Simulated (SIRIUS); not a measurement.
# V (Im-3m) in SIRIUS: reference runs

Aim: a first look at V with PBEsol, on the cell as given, and energy against volume gives the equilibrium volume and stiffness.

Everything below comes from runs of SIRIUS, more than one build. Logs are shortened: lines on timing, memory, paths and dates and some standing lists are left out, and cuts for length are marked. The log counts tension as positive stress, the text compression.

## 1. The crystal as given

Symmetry: Im-3m, No. 229, cubic system. Conventional cell: a = 3.029 Å, b = 3.029 Å, c = 3.029 Å, α = 90.00°, β = 90.00°, γ = 90.00°. Around V (site symmetry m-3m) lie 8 V at 2.62 Å.

## 2. Single point, PBEsol, collinear spin, ferromagnetic start, 13.06 Å³/atom (volume scaled by 0.94)

sirius.json

```json
{
  "control": {
    "processing_unit": "cpu",
    "verbosity": 2,
    "num_bands_to_print": 13,
    "print_forces": true,
    "print_stress": true
  },
  "parameters": {
    "electronic_structure_method": "pseudopotential",
    "xc_functionals": ["XC_GGA_X_PBE_SOL", "XC_GGA_C_PBE_SOL"],
    "gk_cutoff": 9.2,
    "pw_cutoff": 18.4,
    "ngridk": [12, 12, 12],
    "shiftk": [0, 0, 0],
    "smearing": "fermi_dirac",
    "smearing_width": 0.0018374661,
    "num_bands": 13,
    "num_mag_dims": 1,
    "num_dft_iter": 100,
    "energy_tol": 1e-08,
    "density_tol": 1e-06
  },
  "iterative_solver": {
    "type": "davidson",
    "min_tolerance": 1e-09,
    "tolerance_scale": [0.1, 0.25]
  },
  "mixer": {
    "type": "anderson",
    "beta": 0.5,
    "max_history": 8
  },
  "settings": {
    "tol_ne": 1e-10,
    "pseudo_grid_cutoff": 6.5,
    "smooth_initial_mag": true
  },
  "unit_cell": {
    "lattice_vectors": [
      [-0.57735026919, 0.57735026919, 0.57735026919],
      [0.57735026919, -0.57735026919, 0.57735026919],
      [0.57735026919, 0.57735026919, -0.57735026919]
    ],
    "lattice_vectors_scale": 4.8554375667,
    "atom_coordinate_units": "lattice",
    "atom_types": ["V"],
    "atom_files": {
      "V": "V.json"
    },
    "atoms": {
      "V": [
        [0.0, 0.0, 0.0, 0.0, 0.0, 2.0]
      ]
    }
  }
}
```

Potentials or basis: PseudoDojo 0.4.1 PBEsol standard (scalar relativistic).

The run is started by

```sh
$ upf_to_json V.upf
$ OMP_NUM_THREADS=1 sirius.scf --input=sirius.json --output=out.json --task=0
```

Log:

```text
[info] SIRIUS version : 7.10.0
[info] number of MPI ranks           : 1
[info] MPI grid                      : 1 1
[info] maximum number of OMP threads : 1
[fft] FFT context for density and potential
[fft] =====================================
[fft]   comm size                             : 1
[fft]   plane wave cutoff                     : 18.4
[fft]   grid size                             : 32 32 32   total : 32768
[fft]   grid limits                           : -15 16   -15 16   -15 16
[fft]   number of G-vectors within the cutoff : 4607
[fft]   local number of G-vectors             : 4607
[fft]   number of G-shells                    : 264
[fft] FFT context for coarse grid
[fft] =====================================
[fft]   comm size                             : 1
[fft]   plane wave cutoff                     : 18.4
[fft]   grid size                             : 32 32 32   total : 32768
[fft]   grid limits                           : -15 16   -15 16   -15 16
[fft]   number of G-vectors within the cutoff : 4607
[fft]   local number of G-vectors             : 4607
[fft]   number of G-shells                    : 264
[unit cell] lattice vectors
[unit cell]   a1 :      -2.8032881862      2.8032881862      2.8032881862
[unit cell]   a2 :       2.8032881862     -2.8032881862      2.8032881862
[unit cell]   a3 :       2.8032881862      2.8032881862     -2.8032881862
[unit cell] reciprocal lattice vectors
[unit cell]   b1 :      -0.0000000000      1.1206813017      1.1206813017
[unit cell]   b2 :       1.1206813017     -0.0000000000      1.1206813017
[unit cell]   b3 :       1.1206813017      1.1206813017     -0.0000000000
[unit cell] unit cell volume :        88.11771599 [a.u.^3]
[unit cell] 1/sqrt(omega)    :         0.10652913
[unit cell] MT volume        :         0.00000000 ( 0.00%)
[unit cell] IT volume        :        88.11771599 (100.00%)
[unit cell] number of atom types : 1
[unit cell] type id : 0 symbol :  V mt_radius :  15.350000 num_atoms : 1
[unit cell] total number of atoms : 1
[unit cell] number of symmetry classes : 1
[unit cell] number of PAW atoms : 0
[unit cell] atom id  type id  class id             position                      vector_field
[unit cell] ------------------------------------------------------------------------------------------
[unit cell]      0        0        0      0.00000   0.00000   0.00000      0.00000   0.00000   2.00000
[unit cell] atom id         position (Cartesian, a.u.)
[unit cell] ---------------------------------------------
[unit cell]      0       0.000000    0.000000    0.000000
[unit cell] class id : 0 atom id : 0
[unit cell] minimum bond length:     4.855438
[unit cell] total number of pseudo wave-functions: 10
[sym] space group number   : 229
[sym] international symbol : Im-3m
[sym] Hall symbol          : -I 4 2 3
[sym] space group transformation matrix :
[sym]  -0.5000  0.5000  0.5000
[sym]   0.5000 -0.5000  0.5000
[sym]   0.5000  0.5000 -0.5000
[sym] space group origin shift :
[sym]   0.0000  0.0000  0.0000
[sym] number of space group operations  : 48
[sym] number of magnetic group operations : 48
[sym] metric tensor error: 3.5527e-15
[sym] rotation matrix error: 2.9992e-17
[sym] symmetry operations
[... list of symmetry operations ...]
[atom type] label          : V
[atom type] --------------------------------------------------------------------------------
[atom type] symbol         : V
[atom type] name           :
[atom type] zn             : 13
[atom type] mass           : 0
[... 187 lines left out ...]
[find] band gap (eV)                  :       0.00000000
[find] Efermi                         :       0.63095727
[find] iteration : 3, RMS : 4.073551274250e-03, energy difference : -7.493758791952e-04
[find] Hartree energy of density residual : 1.118977920262e-05
[find] | SCF iteration   4 out of 100|
[diagonalize] iterative solver tolerance (occupied, empty): 3.90625e-05 3.90625e-05
[... 56 lines left out ...]
[find] Free energy (E-TS)             :     -73.72296405 (Ha),    -147.44592810 (Ry)
[find] band gap (eV)                  :       0.00000000
[find] Efermi                         :       0.62938660
[find] iteration : 10, RMS : 8.112660853181e-06, energy difference : -1.578925704848e-06
[find] Hartree energy of density residual : 2.633596169465e-10
[find] | SCF iteration  11 out of 100|
[diagonalize] iterative solver tolerance (occupied, empty): 2.38419e-09 2.38419e-09
[diagonalize] average number of iterations: 4.23611
[find] Total energy                   :     -73.72231637 (Ha),    -147.44463273 (Ry)
[find] Free energy (E-TS)             :     -73.72296405 (Ha),    -147.44592811 (Ry)
[find] band gap (eV)                  :       0.00000000
[find] Efermi                         :       0.62939172
[find] iteration : 11, RMS : 2.225422389933e-06, energy difference : -4.127689123834e-08
[find] Hartree energy of density residual : 4.671373594855e-11
[find] bands are converged : true
[... 24 lines left out ...]
[diagonalize] ik:   70   -1.687869   -0.748110   -0.746404   -0.745693    0.519182    0.519771    0.752557    0.757224    0.775062    0.997531    1.012544    1.040045    1.272286
[diagonalize]            -1.687857   -0.748098   -0.746392   -0.745681    0.519191    0.519781    0.752571    0.757238    0.775076    0.997543    1.012556    1.040058    1.272296
[diagonalize] ik:   71   -1.687481   -0.747296   -0.747296   -0.747296    0.513452    0.513452    0.774062    0.774062    0.774062    1.014203    1.014203    1.014203    1.267022
[diagonalize]            -1.687469   -0.747284   -0.747284   -0.747284    0.513462    0.513462    0.774076    0.774076    0.774076    1.014215    1.014215    1.014215    1.267031
[find] Charges and magnetic moments
[find] --------------------------------------------------------------------------------
[find] atom                moment                |moment|
[find] --------------------------------------------------------------------------------
[find]    0 [  0.00000,   0.00000,   0.00002]    0.000021
[find] total charge          : 13.000000
[find] total moment          : [  0.00000,   0.00000,   0.00009], magnitude : 0.000095
[... 6 lines left out ...]
[find] <rho|V^{H}>                    :      28.14519446
[find] one-electron contribution      :     -21.59341830 (Ha),     -43.18683660 (Ry)
[find] hartree contribution           :      14.07259723
[find] xc contribution                :     -11.35247339
[find] ewald contribution             :     -54.84902123
[find] PAW contribution               :       0.00000000
[find] smearing (-TS)                 :      -0.00064770
[find] SCF correction                 :      -0.00000067
[find] Total energy                   :     -73.72231636 (Ha),    -147.44463272 (Ry)
[find] Free energy (E-TS)             :     -73.72296406 (Ha),    -147.44592811 (Ry)
[find] band gap (eV)                  :       0.00000000
[find] Efermi                         :       0.62939015
[find] iteration : 12, RMS : 8.248338010486e-07, energy difference : 6.989623102527e-09
[find] Hartree energy of density residual : 3.975109134375e-13
[find] bands are converged : true
[find] iterative solver converged : true
[find] converged after 13 SCF iterations!
[find] Charges and magnetic moments
[find] --------------------------------------------------------------------------------
[find] atom                moment                |moment|
[find] --------------------------------------------------------------------------------
[find]    0 [  0.00000,   0.00000,   0.00002]    0.000021
[find] total charge          : 13.000000
[find] total moment          : [  0.00000,   0.00000,   0.00009], magnitude : 0.000095
[find] Energy
[find] --------------------------------------------------------------------------------
[find] valence_eval_sum               :      -4.97051300
[find] <rho|V^{XC}>                   :     -11.52228916
[find] <rho|E^{XC}>                   :     -11.35247339
[find] <mag|B^{XC}>                   :      -0.00000000
[find] <rho|V^{H}>                    :      28.14519446
[find] one-electron contribution      :     -21.59341830 (Ha),     -43.18683660 (Ry)
[find] hartree contribution           :      14.07259723
[find] xc contribution                :     -11.35247339
[find] ewald contribution             :     -54.84902123
[find] PAW contribution               :       0.00000000
[find] smearing (-TS)                 :      -0.00064770
[find] SCF correction                 :      -0.00000067
[find] Total energy                   :     -73.72231636 (Ha),    -147.44463272 (Ry)
[find] Free energy (E-TS)             :     -73.72296406 (Ha),    -147.44592811 (Ry)
[find] band gap (eV)                  :       0.00000000
[find] Efermi                         :       0.62939015
[ground_state] === stress tensor components [kbar] ===
[ground_state] === stress_kin ===
[ground_state] -67663.398383   -0.000000    0.000000
[ground_state]    -0.000000-67663.398383    0.000000
[ground_state]     0.000000    0.000000-67663.398383
[ground_state] === stress_har ===
[ground_state] -15662.005685   -0.000000    0.000000
[ground_state]    -0.000000-15662.005685    0.000000
[ground_state]     0.000000    0.000000-15662.005685
[ground_state] === stress_ewald ===
[ground_state] 61043.861926    0.000000   -0.000000
[ground_state]     0.00000061043.861926   -0.000000
[ground_state]    -0.000000   -0.00000061043.861926
[ground_state] === stress_vloc ===
[ground_state] 16223.313484    0.000000   -0.000000
[ground_state]     0.00000016223.313484   -0.000000
[ground_state]    -0.000000   -0.00000016223.313484
[ground_state] === stress_xc ===
[ground_state]   748.990882    0.000000   -0.000000
[ground_state]     0.000000  748.990882   -0.000000
[ground_state]    -0.000000   -0.000000  748.990882
[ground_state] === stress_core ===
[ground_state]  9988.081806    0.000000   -0.000000
[ground_state]     0.000000 9988.081806   -0.000000
[ground_state]    -0.000000   -0.000000 9988.081806
[ground_state] === stress_nonloc ===
[ground_state] -4662.625387   -0.000000    0.000000
[ground_state]    -0.000000-4662.625387    0.000000
[ground_state]     0.000000    0.000000-4662.625387
[ground_state] === stress_us_nl ===
[ground_state] -4662.625387   -0.000000    0.000000
[ground_state]    -0.000000-4662.625387    0.000000
[ground_state]     0.000000    0.000000-4662.625387
[ground_state] === stress_total ===
[ground_state]    16.218644    0.000000    0.000000
[ground_state]     0.000000   16.218644   -0.000000
[ground_state]     0.000000   -0.000000   16.218644
[ground_state] ==== total Forces in Ha/bohr =====
[ground_state] atom:    0, force:       0.0000000      0.0000000      0.0000000
[... 8 lines left out ...]
[ground_state] ==== Ewald forces from ions =====
[ground_state] atom:    0, force:       0.0000000      0.0000000      0.0000000
[~DFT_ground_state] local op. applied: 53555
[~DFT_ground_state] evp. work count: 17636.8
[~DFT_ground_state] number of iterative solver steps: 3482
```

Wall time 31 s (1 thread of Arm Neoverse V2, shared host); peak memory 0.29 GiB.

Results:

* Free energy: -2006.1041 eV
* Pressure: -1.6 GPa
* Band gap on the k mesh: none (metal or under the smearing width)

Caveat: the starting moments collapsed, and a magnetic state may lie lower.

## 3. Single point, PBEsol, collinear spin, ferromagnetic start, 13.34 Å³/atom (volume scaled by 0.96)

sirius.json, as its differences from that of step 2:

```diff
@@ -44,3 +44,3 @@
     ],
-    "lattice_vectors_scale": 4.8554375667,
+    "lattice_vectors_scale": 4.8896319157,
     "atom_coordinate_units": "lattice",
```

Potentials or basis: PseudoDojo 0.4.1 PBEsol standard (scalar relativistic).

The run is started by

```sh
$ upf_to_json V.upf
$ OMP_NUM_THREADS=1 sirius.scf --input=sirius.json --output=out.json --task=0
```

Run time: 33 s. Hardware: 1 thread of Arm Neoverse V2, shared host; peak memory 0.29 GiB.

The run converged. Its results:

| Item | Value |
| --- | --- |
| Free energy | -2006.0979 eV |
| Pressure | -5.4 GPa |
| Band gap on the k mesh | none (metal or under the smearing width) |

Caveat: the starting moments collapsed, and a magnetic state may lie lower.

## 4. Single point, PBEsol, collinear spin, ferromagnetic start, 13.61 Å³/atom (volume scaled by 0.98)

sirius.json, as its differences from that of step 3:

```diff
@@ -44,3 +44,3 @@
     ],
-    "lattice_vectors_scale": 4.8896319157,
+    "lattice_vectors_scale": 4.9233545806,
     "atom_coordinate_units": "lattice",
```

The run is started by

```sh
$ upf_to_json V.upf
$ OMP_NUM_THREADS=1 sirius.scf --input=sirius.json --output=out.json --task=0
```

Run time: 33 s. Hardware: 1 thread of Arm Neoverse V2, shared host; peak memory 0.3 GiB.

It converged, with:

| Quantity | Value |
| --- | --- |
| Free energy | -2006.0855 eV |
| Pressure | -8.9 GPa |
| Band gap on the k mesh | none (metal or under the smearing width) |

Caveat: the starting moments collapsed, and a magnetic state may lie lower.

## 5. Single point, PBEsol, collinear spin, ferromagnetic start, 13.89 Å³/atom

sirius.json, as its differences from that of step 4:

```diff
@@ -44,3 +44,3 @@
     ],
-    "lattice_vectors_scale": 4.9233545806,
+    "lattice_vectors_scale": 4.9566214992,
     "atom_coordinate_units": "lattice",
```

The run is started by

```sh
$ upf_to_json V.upf
$ OMP_NUM_THREADS=1 sirius.scf --input=sirius.json --output=out.json --task=0
```

It took 35 s on 1 thread of Arm Neoverse V2, shared host; peak memory 0.3 GiB.

It converged, with:

| Item | Value |
| --- | --- |
| Free energy | -2006.0674 eV |
| Pressure | -12.0 GPa |
| Band gap on the k mesh | none (metal or under the smearing width) |

Caveat: the starting moments collapsed, and a magnetic state may lie lower.

## 6. Single point, PBEsol, collinear spin, ferromagnetic start, 14.17 Å³/atom (volume scaled by 1.02)

sirius.json, as its differences from that of step 5:

```diff
@@ -44,3 +44,3 @@
     ],
-    "lattice_vectors_scale": 4.9566214992,
+    "lattice_vectors_scale": 4.9894477637,
     "atom_coordinate_units": "lattice",
```

Potentials or basis: PseudoDojo 0.4.1 PBEsol standard (scalar relativistic).

The run is started by

```sh
$ upf_to_json V.upf
$ OMP_NUM_THREADS=1 sirius.scf --input=sirius.json --output=out.json --task=0
```

It took 35 s on 1 thread of Arm Neoverse V2, shared host; peak memory 0.3 GiB.

Results (log left out):

```yaml
Free_energy: -2006.0442 eV
Pressure: -14.8 GPa
Band_gap_on_the_k_mesh: none (metal or under the smearing width)
```

Caveat: the starting moments collapsed, and a magnetic state may lie lower.

## 7. Single point, PBEsol, collinear spin, ferromagnetic start, 14.45 Å³/atom (volume scaled by 1.04)

sirius.json, as its differences from that of step 6:

```diff
@@ -44,3 +44,3 @@
     ],
-    "lattice_vectors_scale": 4.9894477637,
+    "lattice_vectors_scale": 5.0218476832,
     "atom_coordinate_units": "lattice",
```

The run is started by

```sh
$ upf_to_json V.upf
$ OMP_NUM_THREADS=1 sirius.scf --input=sirius.json --output=out.json --task=0
```

It took 39 s on 1 thread of Arm Neoverse V2, shared host; peak memory 0.3 GiB.

Results (log left out):

```yaml
Free_energy: -2006.0163 eV
Pressure: -17.4 GPa
Band_gap_on_the_k_mesh: none (metal or under the smearing width)
```

Caveat: the starting moments collapsed, and a magnetic state may lie lower.

## 8. Single point, PBEsol, collinear spin, ferromagnetic start, 14.72 Å³/atom (volume scaled by 1.06)

sirius.json, as its differences from that of step 7:

```diff
@@ -44,3 +44,3 @@
     ],
-    "lattice_vectors_scale": 5.0218476832,
+    "lattice_vectors_scale": 5.0538348364,
     "atom_coordinate_units": "lattice",
```

The run is started by

```sh
$ upf_to_json V.upf
$ OMP_NUM_THREADS=1 sirius.scf --input=sirius.json --output=out.json --task=0
```

Run time: 43 s. Hardware: 1 thread of Arm Neoverse V2, shared host; peak memory 0.31 GiB.

Results (log left out):

* Free energy: -2005.9841 eV
* Pressure: -19.7 GPa
* Band gap on the k mesh: none (metal or under the smearing width)

Caveat: the starting moments collapsed, and a magnetic state may lie lower.

## 9. Equation of state, PBEsol, collinear spin, ferromagnetic start

Potentials or basis: PseudoDojo 0.4.1 PBEsol standard (scalar relativistic).

This step only gathers the single runs of the series.

Results:

- Equilibrium volume: 12.95 Å³/atom (rough: see the caveat)
- Bulk modulus: 195 GPa (rough)

Energy against volume, from the lowest point:
| volume (Å³/atom) | energy (meV/atom) |
| --- | --- |
| 13.058 | 0.00 |
| 13.336 | 6.12 |
| 13.613 | 18.52 |
| 13.891 | 36.62 |
| 14.169 | 59.88 |
| 14.447 | 87.80 |
| 14.725 | 119.91 |

Caveat: the minimum lies near or beyond the end of the volumes run.

## 10. Single point, PBEsol, collinear spin, ferromagnetic start

sirius.json, as its differences from that of step 8:

```diff
@@ -25,4 +25,3 @@
     "type": "davidson",
-    "min_tolerance": 1e-09,
-    "tolerance_scale": [0.1, 0.25]
+    "min_tolerance": 1e-10
   },
@@ -40,7 +39,6 @@
     "lattice_vectors": [
-      [-0.57735026919, 0.57735026919, 0.57735026919],
-      [0.57735026919, -0.57735026919, 0.57735026919],
-      [0.57735026919, 0.57735026919, -0.57735026919]
+      [-2.861706756827, 2.861706756827, 2.861706756827],
+      [2.861706756827, -2.861706756827, 2.861706756827],
+      [2.861706756827, 2.861706756827, -2.861706756827]
     ],
-    "lattice_vectors_scale": 5.0538348364,
     "atom_coordinate_units": "lattice",
```

The run is started by

```sh
$ upf_to_json V.upf
$ OMP_NUM_THREADS=1 sirius.scf --input=sirius.json --output=out.json --task=0
```

Wall time 34 s (1 thread of Intel Xeon Platinum 8259CL at 2.50GHz (Skylake/Cascade Lake), shared host); peak memory 0.22 GiB.

It converged, with:

- Free energy: -2006.0674 eV
- Pressure: -12.0 GPa
- Band gap on the k mesh: none (metal or under the smearing width)

Caveat: the starting moments collapsed, and a magnetic state may lie lower.
